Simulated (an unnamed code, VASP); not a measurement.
Given: the input of a run of VASP 6.6.1 on CaH2O2 (Portlandite).

INCAR

```
SYSTEM = CaH2O2
  PREC = Accurate
  ENCUT = 520
  EDIFF = 1E-7
  ISMEAR = -1
  SIGMA = 0.05
  LREAL = .FALSE.
  LASPH = .TRUE.
  NELM = 80
  ALGO = Normal
  ISIF = 2
  LWAVE = .FALSE.
  LCHARG = .FALSE.
  GGA = PE
  NBANDS = 20
```

Contents of KPOINTS:

```
Automatic mesh
0
G
  9 9 6
  0 0 0
```

POSCAR

```
CaH2O2
1.0
    3.5404940539      0.0000000000      0.0000000000
   -1.7702470270      3.0661577927      0.0000000000
    0.0000000000      0.0000000000      4.8446269988
Ca O H
1 2 2
Direct
    0.0000000000      0.0000000000      0.0000000000
    0.6666666667      0.3333333333      0.2341000000
    0.3333333333      0.6666666667      0.7659000000
    0.6666666667      0.3333333333      0.4285000000
    0.3333333333      0.6666666667      0.5715000000
```

Potentials or basis: VASP PAW PBE potentials, release 64 (Ca_sv, O, H).

The run is started by

```bash
$ cat potpaw_PBE.64/Ca_sv/POTCAR potpaw_PBE.64/O/POTCAR potpaw_PBE.64/H/POTCAR > POTCAR
$ mpirun -np 1 vasp_std > vasp.out
```

Q: Set up the same calculation for the unnamed code. Potentials there: unnamed-code PAW.

A: As run (the cutoff follows the program's own potentials):

Contents of input.yaml:

```yaml
crystal:
  lattice:
    - [3.5404940539, 0.0, 0.0]
    - [-1.770247027, 3.0661577927, 0.0]
    - [0.0, 0.0, 4.8446269988]
  atoms:
    - { symbol: Ca, position: [0.0, 0.0, 0.0] }
    - { symbol: O, position: [0.6666666667, 0.3333333333, 0.2341] }
    - { symbol: O, position: [0.3333333333, 0.6666666667, 0.7659] }
    - { symbol: H, position: [0.6666666667, 0.3333333333, 0.4285] }
    - { symbol: H, position: [0.3333333333, 0.6666666667, 0.5715] }
hamiltonian:
  xc: pbe
  pseudopotentials: { kind: paw }
kpoints:
  mp_grid: { grid: [9, 9, 6] }
scf:
  occupations: { method: fermi_dirac, width: 0.05 }
output:
  forces: true
  stress: true
  eigenvalues: true
```

Potentials or basis: unnamed-code PAW.

Command:

```sh
$ dft run input.yaml --threads 2 --pin off --max-ram 5120MiB --backend cpu --events-out ev --progress --plain --runs-dir out
```

Both were run:

|  | VASP | unnamed code | unnamed code less VASP |
| --- | --- | --- | --- |
| gap on the k mesh at the Fermi level (eV) | 4.41 | 4.43 | +0.028 |
| least direct gap on the mesh (eV) | 4.41 | 4.43 | +0.028 |
| pressure (GPa) | 7.5 | 7.0 | -0.52 |
| largest component of the traceless stress (GPa) | 5.50 | 4.86 | -0.634 |
| rms of the force components (eV/Å) | 0.795 | 0.716 | -0.0787 |

Atom by atom the forces differ by 0.079 eV/Å (rms over components). The functional is the same, so the differences come from potentials, cutoffs and numerics.

Caveats: forces of over 1 eV/Å show positions far from the minimum, so gaps and moduli don't describe the material at rest; an odd mesh through Γ misses points on the zone boundary, where band edges often lie (VASP); odd divisions of the mesh miss points on the zone boundary, where band edges often lie, so the gap on the mesh can be too wide (unnamed code); the pressure holds a Pulay correction of +0.6 GPa for the finite cutoff (unnamed code).

How long it took:

- unnamed code: 1.7 s of wall time on 2 threads of an Intel Xeon at 2.7 GHz, started by `dft run input.yaml --threads 2 --pin off --max-ram 5120MiB --backend cpu --events-out ev --progress --plain --runs-dir out`.

Each run was timed once on a host shared with other jobs, which can slow it. A run may also have computed things that aren't shown. The unnamed code was a development build.
